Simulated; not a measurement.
Crystal: MnIr.

```
Ir Mn
1.0
     1.32460    0.76476    4.23986
    -1.32460    0.76476    4.23986
     0.00000   -1.52951    4.23986
Ir Mn
1 1
Cartesian
  0.0000 0.0000 0.0000
  0.0000 0.0000 6.3598
```

The cell comes from a database or a generator and needn't be the stable form of this composition.

Base run:

* Program: an electronic-structure code
* Functional: PBEsol
* Potentials or basis: all-electron LAPW, scalar-relativistic
* Cutoff: 300 eV
* Density cutoff: 1201 eV
* Basis error allowed: 0.001 eV/atom
* k mesh: 12 × 12 × 12
* Occupations: fermi-dirac, width 0.05 eV
* Spin: collinear spin, ferromagnetic start
* Starting moments: [0.6, 4.0] μB

Its results: pressure -7.7 GPa; net moment 1.20 μB per cell; site moments Ir -0.06; Mn +1.26 μB.

Question: The run is repeated on the same cell with these changes: functional from PBEsol to LDA. What comes out?

Answer: Pressure -17.0 GPa; net moment 0.66 μB per cell; site moments Ir -0.04; Mn +0.70 μB.

LDA binds more tightly than PBEsol, so the same cell stands under less pressure.

Caveats: the moment fell far below its start of 4 μB, so a state of higher moment may lie lower in energy.

Not every run made on this cell is shown here.

Wall-clock times with 2 atoms in the input: LDA band structure, 92 s; PBEsol band structure, 95 s. They ran on 2 threads of Arm Neoverse V1. The times give a sense of scale, and aren't a controlled comparison. The hosts were shared, and the program was a development build.
